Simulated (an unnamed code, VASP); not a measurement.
# Two plane-wave programs on HgTe

Contents of INCAR:

```
SYSTEM = HgTe
ALGO = Normal
EDIFF = 1E-7
ENCUT = 520
GGA = PS
ISIF = 2
ISMEAR = 0
LASPH = .True.
LCHARG = .False.
LREAL = .False.
LWAVE = .False.
NBANDS = 16
NELM = 100
PREC = Accurate
SIGMA = 0.1
```

Contents of KPOINTS:

```
k-points
0
Gamma
  14 14 14
  0 0 0
```

File POSCAR:

```
HgTe
1.0
   -3.0456030000      3.0456030000      1.5594100000
    3.0456030000     -3.0456030000      1.5594100000
    3.0456030000      3.0456030000     -1.5594100000
Hg Te
1 1
Direct
    0.2500000000      0.7573876996      0.5073876996
    0.0000000000      0.0000000000      0.0000000000
```

Input for the unnamed code:

```yaml
crystal:
  lattice:
    - [-3.045603, 3.045603, 1.55941]
    - [3.045603, -3.045603, 1.55941]
    - [3.045603, 3.045603, -1.55941]
  atoms:
    - { symbol: Hg, position: [0.25, 0.7573876996, 0.5073876996] }
    - { symbol: Te, position: [0.0, 0.0, 0.0] }
basis:
  ecutwfc: 420
kpoints:
  mp_grid: { grid: [14, 14, 14] }
hamiltonian:
  xc: pbesol
scf:
  occupations: { method: gaussian, width: 0.1 }
output:
  forces: true
  stress: true
  eigenvalues: true
```

Change from the starting cell: one atom moved.

Alike in both runs: task single point; functional PBEsol; k mesh 14 × 14 × 14; occupations gaussian, width 0.1 eV; no spin polarisation.

```csv
,VASP,unnamed code
version,VASP 6.6.1,unnamed code
potentials or method,"VASP PAW PBE potentials, release 64 (Hg, Te)","scalar-relativistic, plane waves, PAW"
plane-wave cutoff (eV),520,420
valence electrons in the cell,18,36
```

```tsv
	VASP	unnamed code	unnamed code less VASP
gap on the k mesh at the Fermi level (eV)	none	none	-
pressure (GPa)	-3.4	-3.5	-0.10
largest component of the traceless stress (GPa)	1.49	1.46	-0.035
rms of the force components (eV/Å)	0.032	0.031	-0.0011
```

Atom by atom the forces differ by 0.001 eV/Å (rms over components). A gap of «none» marks a metal or a gap that the smearing closes. The two sets of potentials don't hold the same shells in valence.

Caveats: the PAW data sets were made with another functional, which shifts forces and pressure a little (VASP). Spin-orbit coupling is left out, which matters for the levels of Hg, Te.

Time and hardware:

|  | unnamed code | VASP |
| --- | --- | --- |
| wall time | 146 s | not given |
| run on | 1 thread | 1 core |
| processor | not recorded | Intel Xeon Platinum 8259CL (Skylake/Cascade Lake) |
| launch command | `dft run input.yaml --threads 1 --pin off --max-ram 1331MiB --backend cpu --events-out ev --progress --plain --runs-dir out` | `mpirun -np 1 vasp_std > vasp.out` |

Each time is that of a single run on a host shared with other jobs, which can slow it. A run may also have computed things that aren't shown. The unnamed code was a development build. These times show the scale of the cost.
